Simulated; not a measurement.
## RbAu: all-electron results

```
Rb Au
1.0
     4.09800    0.00000    0.00000
     0.00000    4.09800    0.00000
     0.00000    0.00000    4.09800
Rb Au
1 1
Cartesian
  2.0490 2.0490 2.0490
  0.0000 0.0000 0.0000
```

Atoms are numbered in the order listed.

The structure is an experimental refinement, used without relaxation.

No spin–orbit coupling, which matters for the heavy atoms here.

Levels of theory: DFT, PBEsol, all-electron LAPW, scalar-relativistic; DFT, PBEsol, PAW with the program's default frozen-core files, scalar-relativistic.

For LAPW: a Γ-centred 9×9×9 k mesh, Fermi–Dirac smearing of 0.05 eV, basis error target 1 meV/atom, no spin polarisation. PAW takes a cutoff of 420 eV at this cell (files made with PBE, cores remade for this functional). The runs share mesh, smearing and spin set-up. Values come from LAPW unless marked.

| Quantity | Value |
| --- | --- |
| Löwdin charges (with 0.07 e of the cell spilling out of the atomic basis, so their sizes and signs hang on that basis) | Rb1 0.63, Au2 -0.56 e |
| Pressure at this cell | -0.78 GPa |
| Band gap | 0.15 eV, indirect from R (0.5, 0.5, 0.5) to X (0, 0.5, 0) (so small a gap may close at points that the mesh and path miss) |
| Volume per atom | 34.41 Å³ |

(1) Predict this quantity. Smallest direct gap on the path.

(2) Bader charges (from the PAW run): what does the calculation give?

Results:

(1) 1.58 eV.

(2) Rb1 +0.75, Au2 -0.75 e.

Of two timed runs behind this (inputs of 2 atoms), the shorter took 13 s of wall time and the longer 19 s, on one thread of Arm Neoverse V2. Launch command: `dft run input.yaml --threads 1 --pin off --max-ram 3072MiB --backend cpu --events-out ev --progress --plain --runs-dir out`. The hosts were shared with other jobs. The program was a development build.
